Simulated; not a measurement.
# SiBr₄: Quadrupolar parameters

The cell is a Materials Project structure (computed, not necessarily an observed phase).

```cif
data_SiBr4
_symmetry_space_group_name_H-M 'P2_1/c'
_symmetry_Int_Tables_number 14
_cell_length_a 10.4061
_cell_length_b 6.8231
_cell_length_c 10.5749
_cell_angle_alpha 90.000
_cell_angle_beta 102.906
_cell_angle_gamma 90.000
loop_
_atom_site_label
_atom_site_type_symbol
_atom_site_symmetry_multiplicity
_atom_site_Wyckoff_symbol
_atom_site_fract_x
_atom_site_fract_y
_atom_site_fract_z
Si Si 4 e 0.7506 0.9245 0.8570
Br5 Br 4 e 0.0838 0.5731 0.7000
Br6 Br 4 e 0.2985 0.5789 0.4777
Br7 Br 4 e 0.5783 0.9264 0.6935
Br8 Br 4 e 0.1938 0.3796 0.0885
```

One atom of each set is listed.

The numbers come from a DFT calculation (PBE, plane waves and PAW, scalar-relativistic, 420 eV cutoff, Γ-centred 3×4×3 k-points, Fermi–Dirac smearing 0.02 eV).

V_zz is the principal component of the electric field gradient with the largest magnitude, η = (V_xx − V_yy)/V_zz and C_Q = eQV_zz/h.

Br-79: I = 3/2, Q = 308.7 mb. Quadrupole moments are those of Pyykkö's year-2017 table.

```tsv
site	atoms	first shell	V_xx, V_yy, V_zz (10²¹ V/m²)	η	C_Q (MHz)
Si	4	4 Br at 2.20 Å	0.005, 0.030, -0.035	0.72	–
Br5	4	1 Si at 2.20 Å	-24.4, -25.1, 49.5	0.01	369
Br6	4	1 Si at 2.20 Å	-24.4, -25.4, 49.9	0.02	372
Br7	4	1 Si at 2.20 Å	-24.4, -25.5, 49.9	0.02	372
Br8	4	1 Si at 2.20 Å	-24.6, -25.1, 49.7	0.01	371
```

At Br5, Br6, Br7 and Br8 V_zz points along its bond to Si (within 1°) in each case.

Si has no stable isotope with a ground-state quadrupole moment in the table, so no C_Q is given.

The run took 84 s of wall time (85 s of CPU time) and 1.1 GiB at its peak, on 1 thread of Arm Neoverse V2 (aarch64; 8 cores open to the job, memory cap 2.5 GiB, no GPU), a shared host with a load of 0.6 a core.
